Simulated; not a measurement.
# EuFe2As2: relaxation of cell and atoms with PBEsol+D4

Crystal: EuFe2As2.

```
Eu As Fe
1.0
     0.00000    2.77730    6.02950
     2.74915    0.00000    6.02950
     2.74915    2.77730    0.00000
Eu As Fe
1 2 2
Direct
  0.00000 0.00000 0.00000
  0.63680 0.63680 0.36320
  0.36320 0.36320 0.63680
  0.25000 0.25000 0.25000
  0.75000 0.75000 0.75000
```

| Item | Value |
| --- | --- |
| Program | unnamed code |
| Task | relaxation of cell and atoms |
| Functional | PBEsol |
| Dispersion | D4 |
| Potentials or basis | built-in PAW |
| Cutoff | 420 eV (not typed: the program's choice for these potentials) |
| k mesh | 7 × 7 × 7 |
| Occupations | fermi-dirac, width 0.05 eV |
| Spin | collinear spin, ferromagnetic start |
| Starting moments | [7.0, 0.0, 0.0, 3.0, 3.0] μB |

```json
{"Relaxed volume": "15.65 Å³/atom", "Relaxed cell": "a = 5.808 Å, b = 5.808 Å, c = 3.914 Å, α = 70.31°, β = 70.31°, γ = 39.39°", "Space group after relaxing (to 0.05 Å)": "I4/mmm (No. 139)", "Energy gained by relaxing": "141.4 meV/atom", "Ionic steps": "8", "Pressure after relaxing": "0.0 GPa", "Net moment": "6.76 μB per cell", "Absolute moment": "7.01 μB per cell", "Site moments": "Eu +6.63; As -0.01; Fe -0.04 μB"}
```

Step by step:
```
step  energy change (eV)  largest force (eV/Å)  volume (Å³)
   1              0.0000                1.0344        92.07
   2             -0.4552                0.9045        81.62
   3             -0.5600                0.1669        79.88
   4             -0.6486                0.6004        78.63
   5             -0.6948                0.5188        77.99
   6             -0.7103                0.0818        78.27
   7             -0.7108                0.0002        78.23
   8             -0.7070                0.0001        78.23
```

Final structure:
```yaml
crystal:
  lattice:
    - [0.00000, 2.76780, 5.10590]
    - [2.76798, 0.00000, 5.10590]
    - [2.76798, 2.76780, 0.00000]
  atoms:
    - { symbol: Eu, position: [0.00000, 0.00000, 0.00000] }
    - { symbol: As, position: [0.63633, 0.63633, 0.36367] }
    - { symbol: As, position: [0.36367, 0.36367, 0.63633] }
    - { symbol: Fe, position: [0.25000, 0.25000, 0.25000] }
    - { symbol: Fe, position: [0.75000, 0.75000, 0.75000] }
```

Wall time 2 min on 2 threads of Intel(R) Xeon(R) 6975P-C (Granite Rapids), with other jobs on the host, peak memory 1 GiB.

Caveat: the volume moved by over 15 %; the plane-wave basis is chosen anew once the cell has moved, so the energies of steps on either side of that aren't comparable; the volume moved by -15 % from the deposited cell, more than functionals usually miss; without U or exact exchange the f levels are misplaced, which can shift volumes; only a ferromagnetic start was run, and an antiferromagnetic order may lie lower in energy; the PAW data sets come from PBE, with cores solved anew for the run's functional, which leaves a small shift of forces and pressure. The state reached can hang on the start; a lower one may exist.
